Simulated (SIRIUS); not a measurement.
The system is CuPd (Skaergaardite).

```xyz
2
Lattice="2.9880 0.0000 0.0000 0.0000 2.9880 0.0000 0.0000 0.0000 2.9880" Properties=species:S:1:pos:R:3 pbc="T T T"
Pd    1.4940    1.4940    1.4940
Cu    0.0000    0.0000    0.0000
```

| Item | Value |
| --- | --- |
| Program | SIRIUS 7.12.0 |
| Task | single point |
| Functional | PBEsol |
| Potentials or basis | PseudoDojo 0.4.1 PBEsol standard (scalar relativistic) |
| Cutoff | 1254 eV |
| Density cutoff | 5016 eV |
| k mesh | 9 × 9 × 9 |
| Occupations | fermi-dirac, width 0.05 eV |
| Spin | no spin polarisation |

On this cell: pressure -4.8 GPa; largest force zero by symmetry; band gap on the k mesh none (metal or under the smearing width).

The same run follows on a disturbed copy (atoms moved at random, drawn with an rms of 0.05 Å):

```
Pd Cu
1.0
     2.98800    0.00000    0.00000
     0.00000    2.98800    0.00000
     0.00000    0.00000    2.98800
Pd Cu
1 1
Direct
  0.49951 0.48933 0.50695
  0.98603 0.98765 0.99459
```

Question: What does the disturbed cell give?

Answer: The energy (extrapolated to zero smearing) moves by +4.9 meV/atom; pressure -4.5 GPa; largest force 0.356 eV/Å; band gap on the k mesh none (metal or under the smearing width).

Forces on the atoms (eV/Å):
```
Pd  -0.261 -0.033 -0.240
Cu   0.261  0.033  0.240
```

Stress tensor (GPa, compression positive):
```
-4.58  0.03  0.21
 0.03 -4.45  0.03
 0.21  0.03 -4.56
```

Caveats: this set's palladium file may shift the pressure by some GPa.

Run times: of two timed runs behind this (PBEsol single point; inputs of 2 atoms), the shorter took 28 s of wall time and the longer 3.9 min, on 1 to 4 threads of Intel Xeon 6975P-C (Granite Rapids) or Intel Xeon Platinum 8259CL (Skylake/Cascade Lake). The hosts were shared with other jobs.
